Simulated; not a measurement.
# Fe2O3 (Hematite) (R-3c): band structure with PBE

Aim: the band structure of Fe2O3 (Hematite) with PBE.

Everything below comes from runs of the program. Logs are shortened: lines on timing, memory, paths and dates and some standing lists are left out, and cuts for length are marked.

## 1. The crystal as given

Symmetry: R-3c, No. 167, trigonal system. The conventional cell has a = 5.038 Å, b = 5.038 Å, c = 13.772 Å, α = 90.00°, β = 90.00°, γ = 120.00°. Fe (site symmetry 3) has 6 O at 1.95 to 2.12 Å as nearest neighbours. Around O (site symmetry 2) lie 4 Fe at 1.95 to 2.12 Å.

## 2. Band structure, PBE, collinear spin, ferromagnetic start

Input file input.yaml:

```yaml
crystal:
  lattice:
    - [2.519, 1.4543453281, 4.5906666667]
    - [-2.519, 1.4543453281, 4.5906666667]
    - [0.0, -2.9086906562, 4.5906666667]
  atoms:
    - { symbol: Fe, position: [0.3553, 0.3553, 0.3553], spin: 3.0 }
    - { symbol: Fe, position: [0.1447, 0.1447, 0.1447], spin: 3.0 }
    - { symbol: Fe, position: [0.6447, 0.6447, 0.6447], spin: 3.0 }
    - { symbol: Fe, position: [0.8553, 0.8553, 0.8553], spin: 3.0 }
    - { symbol: O, position: [0.5559, 0.25, 0.9441] }
    - { symbol: O, position: [0.25, 0.9441, 0.5559] }
    - { symbol: O, position: [0.9441, 0.5559, 0.25] }
    - { symbol: O, position: [0.4441, 0.75, 0.0559] }
    - { symbol: O, position: [0.75, 0.0559, 0.4441] }
    - { symbol: O, position: [0.0559, 0.4441, 0.75] }
hamiltonian:
  xc: pbe
  pseudopotentials: { kind: paw, accuracy: standard }
magnetization:
  spin_polarized: true
kpoints:
  mp_grid: { grid: [7, 7, 7] }
  band_path:
    path:
      - [[0.0, 0.0, 0.0], [0.5, 0.0, 0.0], [0.5, 0.2335768627, -0.2335768627]]
      - [[0.7664231373, 0.5, 0.2335768627], [0.5, 0.5, 0.5], [0.0, 0.0, 0.0], [0.3667884314, 0.0, -0.3667884314]]
      - [[0.6332115686, 0.3667884314, 0.0], [0.5, 0.5, 0.0], [0.6332115686, 0.6332115686, 0.2335768627], [0.5, 0.5, 0.5]]
      - [[0.5, 0.0, 0.0], [0.7664231373, 0.3667884314, 0.3667884314]]
    npoints: 10
scf:
  occupations: { method: fermi_dirac, width: 0.05 }
  n_extra_bands: 25
output:
  forces: true
  stress: true
  eigenvalues: true
  fatbands: false
```

Potentials or basis: SSSP efficiency PAW.

Started as:

```sh
$ dft run input.yaml --threads 2 --pin off --max-ram 5120MiB --backend cpu --events-out ev --progress --plain --runs-dir out
```

Log:

```text
Warning: RAYON_NUM_THREADS=2 ignored (pool sized by the plan → 2); use --threads N
scf.n_extra_bands = 25 over 50 filled bands (N_el = 100.0): the run solves 75 bands
Engine: dft, x86_64-unknown-linux-gnu
Pseudopotentials: kind: paw
Pseudopotential: Fe, paw, valence charge 16, recommended cutoff 1224.512381 eV (normal), Fe.paw
Pseudopotential: O, paw, valence charge 6, recommended cutoff 680.284656 eV (normal), O.paw
Functional definition: PBE
  parameter kappa = 0.804
  parameter beta = 0.06672455060314922
  exchange = pbe_x(kappa = kappa, mu = beta*pi^2/3)
  correlation = pbe_c(beta = beta)
Crystal: 10 atoms, lattice volume = 100.907 Å³
Basis set: ecut = 1224.512381 eV, 9831 PW (Γ), exchange–correlation on 240×240×240 points (8 copies of the dense FFT grid, shifted against one another)
Bands: 75, of which v1, the nominal top of the filled ones, is band 50 counted from 1 (49 counted from 0)
Symmetry: 12 space group operations
Space group: R-3c (ITA 167), of the structure as read, at distance tolerance 4.7e-5 Å
Magnetic group: BNS 167.103 (UNI 1333), of the structure as read, at distance tolerance 4.7e-5 Å
k-points: 44 of 343
Non-local potential: Fe, projectors of the file, l = 0: 2, l = 1: 2, l = 2: 2
Non-local potential: O, projectors of the file, l = 0: 2, l = 1: 2
PAW form: compensated (Kresse and Joubert's): semilocal exchange-correlation on the pseudo side sees the compensation charge
PAW one-centre angular grid: Fe, 590 points (default); XC on 64 Gauss nodes
PAW one-centre angular grid: O, 110 points (default); XC on 64 Gauss nodes
Initial density: superposition of atomic densities (chi_scale 0.1, normalization cell, long waves kept (reshape's long-wave potential 0.00 eV rms))
Starting moments: Σ|m| = 12 μB on 4 of 10 sites
Initial wavefunctions: pseudopotential atomic-orbital guess
Functional: x = pbe(κ = 0.804, μ = 0.2195149727645171), c = pbe(β = 0.06672455060314922)
SCF iter   1: F=—  HF=-21320.887717 eV  |F-HF|=—  |Δ(HF+E_count)|=         —  Δρ=9.70e-2 (↑9.12e-2 ↓9.70e-2)  dr2=2.13e1  dr2_m=3.98e-1  M=10.246 μB ∫|m|=10.343 μB  β_m=0.30  ethr=3.10e-3  ⟨swp⟩=8.6  Hψ=33953  notcnv=0  defer=289
Mixer restart at iter 1: flushing history
preconditioner: auto → Kerker (q_TF=auto, 2.724 Å⁻¹)  [metal: Δε(μ)=0.002 eV  Ē_g=13.560 eV  σ=0.050 eV  W_gap=0.01  n_scr=32 (ndim 8)  ℏωp=30.5 eV  f_vac=0.000  D(μ)=15.90/eV (n_scr^D=276)]
spin=Collinear: Kerker preconditioning applied to the charge; magnetization (m = ρ↑ − ρ↓) channel mixes plain (no charge-response kernel on spin).
SCF iter   2: F=—  HF=-21320.837284 eV  |F-HF|=—  |Δ(HF+E_count)|=   5.04e-2  Δρ=5.84e-2 (↑5.84e-2 ↓3.24e-2)  dr2=1.98e0  dr2_m=1.25e0  M=12.696 μB ∫|m|=12.709 μB  β_m=0.34  ethr=3.10e-3  ⟨swp⟩=2.3  Hψ=13212  notcnv=0  defer=1075
SCF iter   3: F=—  HF=-21320.535754 eV  |F-HF|=—  |Δ(HF+E_count)|=   3.02e-1  Δρ=3.51e-2 (↑3.51e-2 ↓2.59e-2)  dr2=7.71e-1  dr2_m=6.05e-1  M=12.990 μB ∫|m|=13.001 μB  β_m=0.60  ethr=1.98e-3  ⟨swp⟩=2.0  Hψ=8396  notcnv=0  defer=1074
SCF iter   4: F=—  HF=-21320.260355 eV  |F-HF|=—  |Δ(HF+E_count)|=   2.75e-1  Δρ=6.71e-3 (↑6.04e-3 ↓6.71e-3)  dr2=8.49e-2  dr2_m=1.74e-2  M=13.384 μB ∫|m|=13.400 μB  β_m=0.78  ethr=7.71e-4  ⟨swp⟩=2.5  Hψ=9988  notcnv=0  defer=1074
SCF iter   5: F=—  HF=-21320.266077 eV  |F-HF|=—  |Δ(HF+E_count)|=         —  Δρ=7.72e-3 (↑5.54e-3 ↓7.72e-3)  dr2=3.60e-2  dr2_m=2.58e-2  M=13.841 μB ∫|m|=13.854 μB  β_m=0.78  ethr=8.49e-5  ⟨swp⟩=2.3  Hψ=9615  notcnv=0  defer=1065
Mixer restart at iter 5: flushing history
[... 20 lines left out ...]
WARN: an SCF from antiferromagnetic starting moments (-3.12, 3.12, -3.12, 3.12, 0.00, 0.00, 0.00, 0.00, 0.00, 0.00 Bohr magnetons, atom by atom) was not made, by what the run has read of turns of its moments that order reads lower: the deck asks for what bars it, or types moments that do (magnetization.spin_polarized, in the input reference, names some of the keys), or the run goes by scf.lower_state_search: light, the default, which as a rule tries one only behind a close that has lost an order of both signs, or on which an open d or half-filled 4f shell of a PAW file has lost a moment that was set nearer to Hund's than to what is left; or, under a Hubbard U, one that names an f shell that the input leaves bare beside given moments, or a larger moment for a shell of low spin that is given one. standard, with a start from the atoms, tries one behind each close (in a relaxation, ahead of its steps or at their end). To set out from that order, type those moments (crystal.atoms[].spin; where shells were raised to Hund's moment, beside crystal.symmetry.detect: false) under scf.lower_state_search: light. The bands of the close that named these starting moments, or of the one ahead of a search that led to it (under cold or Methfessel-Paxton smearing those of the Gaussian ahead of it) read a cost of -1847.08 meV for the turn to them, carried on from a small turn (-1847.08 by the pairs of d shells alone)
NSCF: frozen V_eff on 94 k-points
SCF converged after 14 iterations
Magnetization: 14.0142 μB (57.0071 up, 42.9929 down)
Absolute magnetization: 14.0262 μB (∫|ρ↑−ρ↓|, with the PAW one-centre terms)
Spin contamination: 0.1557 ħ² per cell (⟨S²⟩ above its minimum at these occupations)
Per-site moments (μB) at R_I (Å): [(2.919830856034902, 0.802588261669246), (2.919830856034899, 0.8025882616692461), (2.919830856034902, 0.8025882616692464), (2.9198308560349004, 0.8025882616692465), (0.16395138218054348, 0.8025882616692465), (0.16395138218054403, 0.8025882616692464), (0.16395138218054434, 0.8025882616692465), (0.16395138218054367, 0.8025882616692461), (0.16395138218054406, 0.8025882616692461), (0.1639513821805441, 0.802588261669246)]
Free energy (F): -21320.275916 eV
Harris-Foulkes:  -21320.275916 eV  (|F-HF|=1.19e-9)
Internal energy: -21320.174561 eV  (E = F + TS)
E sigma→0 (E₀):  -21320.225239 eV
Entropy (-TS):   -0.101355 eV (-10.136 meV/atom)
Fermi energy:    11.406897 eV
--- Per-component energies (eV) ---
  E_band       = -1309.188579
  E_kinetic    = 4782.277379
  E_local      = -11073.113202  (includes V_loc(G=0)·N_el)
  E_nonlocal   = -2257.581078
  E_hartree    = 5007.121845
  E_xc         = -2497.270535
  E_vxc        = -2691.953332  (∫ρ·V_xc dr)
  E_paw        = -4921.361440  (= ΣΔE_a)
  E_vpaw       = -83.061717  (= ΣTr[D̂ρ^β])
  E_aug_tail   = 0.000108  (compensation charges beyond the density's cutoff)
  E_ewald      = -10360.247639
  E_smearing   = -0.101355  (= −TS)
  E_closure    = 0.000000  (closes the sum)
  Σ components = -21320.275916   (vs F -21320.275916, Δ=0.00e0)
--- Forces (eV/Å), atoms counted from 1 ---
  atom   1  Fe     0.00000000    -0.00000000    -0.88958524
  atom   2  Fe     0.00000000     0.00000000     0.88958524
  atom   3  Fe    -0.00000000     0.00000000     0.88958524
  atom   4  Fe     0.00000000    -0.00000000    -0.88958524
  atom   5  O      0.05545269     0.09604688    -0.00000000
  atom   6  O      0.05545269    -0.09604688     0.00000000
  atom   7  O     -0.11090538     0.00000000     0.00000000
  atom   8  O     -0.05545269    -0.09604688     0.00000000
  atom   9  O     -0.05545269     0.09604688    -0.00000000
  atom  10  O      0.11090538     0.00000000     0.00000000
  max |Σ_I F_I| component: 5.55e-17 eV/Å
--- Stress (GPa, compression-positive) ---
       -3.161086       0.000000      -0.000000
        0.000000      -3.161086       0.000000
        0.000000       0.000000      -3.615812
  P = ⅓ Tr σ = -3.3127 GPa (-33.127 kbar)
--- Band table (eV; the first three rows and the last of 88) ---
  k-point 0 ↑: bands = ["-78.5872", "-78.5845", "-78.5830", "-78.5808", "-44.6484", "-44.6416", "-44.6182", "-44.6176", "-44.5957", "-44.5957", "-44.5934", "-44.5934", "-44.5723", "-44.5723", "-44.5676", "-44.5676", "-8.7406", "-7.2334", "-7.1563", "-7.1563", "-7.1283", "-7.1283", "3.6492", "4.6215", "4.6215", "4.6595", "4.6595", "4.7173", "5.4152", "5.4152", "5.5590", "5.7147", "5.7147", "6.5878", "6.8819", "6.8819", "7.1483", "7.5546", "7.7297", "7.7297", "8.0763", "8.0763", "8.2694", "8.3829", "8.3829", "8.4305", "8.4766", "8.4766", "9.1483", "9.7463", "9.7463", "9.9660", "10.3018", "10.3018", "10.7130", "10.7130", "11.5983", "11.5983", "12.1478", "12.1478", "15.1654", "19.1636", "21.2741", "21.7957", "22.4611", "22.5013", "22.5013", "23.0307", "23.0307", "23.2856", "23.5783", "23.7058", "23.7058", "24.9323", "24.9323"]
  k-point 1 ↑: bands = ["-78.5870", "-78.5844", "-78.5831", "-78.5810", "-44.6480", "-44.6417", "-44.6184", "-44.6179", "-44.5957", "-44.5955", "-44.5936", "-44.5923", "-44.5719", "-44.5717", "-44.5695", "-44.5675", "-8.6647", "-7.2763", "-7.1830", "-7.1718", "-7.1449", "-7.1263", "3.7193", "4.4841", "4.5545", "4.6889", "4.6919", "4.7460", "5.4124", "5.4524", "5.5575", "5.6656", "5.8199", "6.5356", "6.7346", "7.0102", "7.2791", "7.5621", "7.6502", "7.8338", "8.0359", "8.1267", "8.2130", "8.3338", "8.4120", "8.4387", "8.5013", "8.6514", "9.1069", "9.6257", "9.6432", "9.8539", "10.2968", "10.3626", "10.7602", "10.8348", "11.5634", "11.5868", "12.0047", "12.0381", "15.5678", "19.4856", "20.9743", "21.2726", "21.7750", "21.9959", "22.8507", "22.9323", "23.4687", "23.5627", "23.7984", "24.0212", "24.0295", "25.1606", "25.2967"]
  k-point 2 ↑: bands = ["-78.5863", "-78.5842", "-78.5834", "-78.5815", "-44.6469", "-44.6423", "-44.6189", "-44.6188", "-44.5959", "-44.5958", "-44.5931", "-44.5884", "-44.5743", "-44.5718", "-44.5702", "-44.5675", "-8.4502", "-7.4739", "-7.1986", "-7.1983", "-7.1675", "-7.1321", "3.8522", "4.3809", "4.4531", "4.6672", "4.7472", "4.8345", "5.3559", "5.4800", "5.4905", "5.8065", "6.0358", "6.2942", "6.6670", "6.9688", "7.3882", "7.4966", "7.6425", "7.6896", "8.0301", "8.0439", "8.3589", "8.4442", "8.5244", "8.5793", "8.7138", "8.8828", "9.0005", "9.3101", "9.4162", "9.6752", "10.4364", "10.4805", "10.8805", "11.0631", "11.4602", "11.4849", "11.6993", "11.7684", "16.5566", "20.0561", "20.3654", "20.5339", "20.9258", "21.7862", "22.8704", "23.1577", "23.2801", "23.5626", "23.9594", "25.0176", "25.0583", "25.5596", "26.1065"]
  k-point 43 ↓: bands = ["-74.8883", "-74.8881", "-74.8839", "-74.8837", "-41.0325", "-41.0310", "-41.0262", "-41.0247", "-41.0012", "-40.9998", "-40.9977", "-40.9955", "-40.9616", "-40.9608", "-40.9358", "-40.9355", "-7.7488", "-7.6464", "-6.9029", "-6.8596", "-6.8068", "-6.7776", "5.0848", "5.1688", "5.4478", "5.5483", "5.9172", "5.9873", "6.0293", "6.1985", "6.4673", "6.5452", "6.7052", "6.7601", "7.8329", "7.9326", "8.1381", "8.2603", "8.4223", "8.5930", "11.3283", "11.3284", "11.3911", "11.4199", "11.6053", "11.7062", "11.7437", "11.8167", "11.8624", "11.9322", "12.1363", "12.1986", "12.9900", "13.0720", "13.2399", "13.3551", "13.6359", "13.7929", "14.0135", "14.0716", "18.4262", "18.7109", "21.9848", "22.2251", "22.6115", "23.0318", "23.2606", "23.7845", "23.8888", "24.1109", "25.3116", "25.7215", "25.7281", "26.1706", "26.1862"]
```

Run time: 3.6 min. Hardware: 2 threads of AMD EPYC 7B13 (Zen 3), shared host; peak memory 4.4 GiB.

What came out:

```yaml
Free_energy: -21320.2759 eV
Pressure: -3.3 GPa
Largest_force: 0.890 eV/Å
Band_gap_on_the_k_mesh: none (metal or under the smearing width)
Net_moment: 14.01 μB per cell
Absolute_moment: 14.03 μB per cell
Site_moments: Fe +2.92; O +0.16 μB
```

Forces on the atoms (eV/Å):
```
Fe   0.000  0.000 -0.890
Fe   0.000  0.000  0.890
Fe   0.000  0.000  0.890
Fe   0.000  0.000 -0.890
O    0.055  0.096  0.000
O    0.055 -0.096  0.000
O   -0.111  0.000  0.000
O   -0.055 -0.096  0.000
O   -0.055  0.096  0.000
O    0.111  0.000  0.000
```

Levels at the corners of the path, in eV from the Fermi level:
Spin up:
| point | band 54 | band 55 | band 56 | band 57 | band 58 | band 59 | band 60 | band 61 |
| --- | --- | --- | --- | --- | --- | --- | --- | --- |
| Γ | -1.11 | -0.69 | -0.69 | 0.19 | 0.19 | 0.74 | 0.74 | 3.76 |
| L | -0.64 | -0.37 | -0.37 | -0.24 | -0.24 | 0.16 | 0.16 | 7.00 |
| B1 | -1.36 | -0.57 | -0.57 | 0.08 | 0.08 | 0.39 | 0.39 | 7.81 |
| B | -1.36 | -0.57 | -0.57 | 0.08 | 0.08 | 0.39 | 0.39 | 7.81 |
| Z | -0.87 | -0.87 | -0.87 | 0.27 | 0.27 | 0.27 | 0.27 | 6.31 |
| Γ | -1.11 | -0.69 | -0.69 | 0.19 | 0.19 | 0.74 | 0.74 | 3.76 |
| X | -1.11 | -0.84 | -0.21 | -0.15 | 0.19 | 0.30 | 0.50 | 7.62 |
| Q | -1.11 | -0.84 | -0.21 | -0.15 | 0.19 | 0.30 | 0.50 | 7.62 |
| F | -0.98 | -0.97 | -0.63 | -0.05 | 0.27 | 0.36 | 0.53 | 7.47 |
| P1 | -0.97 | -0.83 | -0.40 | -0.04 | -0.01 | 0.26 | 0.51 | 7.69 |
| Z | -0.87 | -0.87 | -0.87 | 0.27 | 0.27 | 0.27 | 0.27 | 6.31 |
| L | -0.64 | -0.37 | -0.37 | -0.24 | -0.24 | 0.16 | 0.16 | 7.00 |
| P | -0.97 | -0.83 | -0.40 | -0.04 | -0.01 | 0.26 | 0.51 | 7.69 |
Spin down:
```csv
point,band 40,band 41,band 42,band 43,band 44,band 45,band 46,band 47
Γ,-2.50,-0.25,-0.25,-0.19,0.06,0.06,0.09,0.09
L,-2.55,-0.46,-0.46,0.20,0.20,0.37,0.37,0.46
B1,-2.74,-0.44,-0.44,-0.05,-0.05,0.25,0.25,0.49
B,-2.74,-0.44,-0.44,-0.05,-0.05,0.25,0.25,0.49
Z,-3.03,0.01,0.01,0.01,0.01,0.35,0.35,0.37
Γ,-2.50,-0.25,-0.25,-0.19,0.06,0.06,0.09,0.09
X,-2.58,-0.53,-0.45,-0.04,-0.03,0.21,0.38,0.39
Q,-2.58,-0.53,-0.45,-0.04,-0.03,0.21,0.38,0.39
F,-2.66,-0.39,-0.38,-0.18,-0.11,0.19,0.31,0.34
P1,-2.66,-0.37,-0.31,-0.22,0.04,0.28,0.33,0.35
Z,-3.03,0.01,0.01,0.01,0.01,0.35,0.35,0.37
L,-2.55,-0.46,-0.46,0.20,0.20,0.37,0.37,0.46
P,-2.66,-0.37,-0.31,-0.22,0.04,0.28,0.33,0.35
```

Caveat: the magnetic or orbital state may not be the lowest; semilocal functionals often make such compounds metallic where correlation or magnetic order opens a gap, which also shifts bond lengths; only a ferromagnetic start was run, and an antiferromagnetic order may lie lower in energy. With open d or f shells a metallic result of PBE can be an artefact of self-interaction; +U or a hybrid may open a gap.
